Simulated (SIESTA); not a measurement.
KNbO3:

```
Nb K O
1.0
     3.99600    0.00000    0.00000
     0.00000    3.99600    0.00000
     0.00000    0.00000    4.06300
Nb K O
1 1 3
Direct
  0.50000 0.50000 0.50000
  0.00000 0.00000 0.01800
  0.00000 0.50000 0.54000
  0.50000 0.00000 0.54000
  0.50000 0.50000 0.04400
```

Measurements of this composition are mostly on another form, of space group No. 38.

- Program: SIESTA 5.4.2
- Task: single point
- Functional: PBE
- Potentials or basis: PseudoDojo 0.4 standard (PBE files)
- Basis: DZP (energy shift 0.002 Ry; d shell added on K)
- Grid cutoff: 800 Ry
- Energy shift: 0.002 Ry
- k mesh: 7 × 7 × 7
- Occupations: fermi-dirac, width 0.05 eV
- Spin: no spin polarisation

On this cell: pressure 6.9 GPa; largest force 0.554 eV/Å; band gap on the k mesh 1.37 eV, indirect (least direct gap 2.05 eV).

The same run follows on a disturbed copy (atoms moved at random, drawn with an rms of 0.05 Å):

```
CELL_PARAMETERS angstrom
3.99600 0.00000 0.00000
0.00000 3.99600 0.00000
0.00000 0.00000 4.06300
ATOMIC_POSITIONS crystal
Nb 0.50816 0.49081 0.48803
K 0.97962 0.99450 0.01283
O 0.99869 0.49969 0.54087
O 0.49683 0.00634 0.53302
O 0.50103 0.49640 0.04788
```

Question: What changes?

Answer: The energy moves by +19.8 meV/atom; pressure 9.9 GPa; largest force 2.085 eV/Å; band gap on the k mesh 1.54 eV, indirect (least direct gap 2.25 eV).

Forces in eV/Å, atoms in the order of the input:
```
Nb  -0.187  0.030  1.877
K    0.397  0.018 -0.058
O   -0.023  0.175  0.059
O   -0.070 -0.407  0.197
O   -0.117  0.186 -2.073
```

Stress tensor (GPa, compression positive):
```
 6.00  0.03 -0.06
 0.03  7.35 -0.16
-0.06 -0.16 16.38
```

Caveats: semicore shells carry a single zeta, which can move pressures by several GPa and volumes by a few percent; an odd mesh through Γ misses points on the zone boundary, where band edges often lie; the basis of atomic orbitals isn't converged, which shifts pressures, moduli and gaps.

Two timed runs behind this (PBE single point; inputs of 5 atoms) needed 2.4 min of wall time each, on one thread of Arm Neoverse V1. Launch command: `siesta KNbO3.fdf > KNbO3.out 2>&1`. The hosts were shared, so the times are rough.
